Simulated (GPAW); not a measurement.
BaO:

```xyz
2
Lattice="0.0000 2.7500 2.7500 2.7500 0.0000 2.7500 2.7500 2.7500 0.0000" Properties=species:S:1:pos:R:3 pbc="T T T"
Ba    0.0000    0.0000    0.0000
O     2.7500    2.7500    2.7500
```

- Program: GPAW 26.7.0
- Task: single point
- Functional: PBE
- Potentials or basis: GPAW PAW data sets (gpaw-data 1.2.1)
- Cutoff: 800 eV
- Basis: pw
- k mesh: 8 × 8 × 8
- Occupations: fermi-dirac, width 0.05 eV
- Spin: no spin polarisation

On this cell: pressure 4.2 GPa; largest force zero by symmetry; band gap on the k mesh 1.92 eV, direct.

The same run follows on a disturbed copy (atoms moved at random, drawn with an rms of 0.05 Å):

```
CELL_PARAMETERS angstrom
0.00000 2.75000 2.75000
2.75000 0.00000 2.75000
2.75000 2.75000 0.00000
ATOMIC_POSITIONS crystal
Ba 0.98774 0.01042 0.00600
O 0.50332 0.50623 0.50319
```

Task: What changes?

Result: The energy moves by +0.5 meV/atom; pressure 4.3 GPa; largest force 0.039 eV/Å; band gap on the k mesh 1.94 eV, direct.

Forces in eV/Å, atoms in the order of the input:
```
Ba  -0.015  0.027  0.024
O    0.015 -0.027 -0.024
```

Caveats: spin-orbit coupling is left out, which moves the levels of the heavy elements.

A k mesh can miss the band edges.

Of two timed runs behind this (PBE single point; inputs of 2 atoms), the shorter needed 20 s of wall time and the longer 2.6 min, on one thread of Arm Neoverse V2. The hosts were shared with other jobs, which can slow a run.
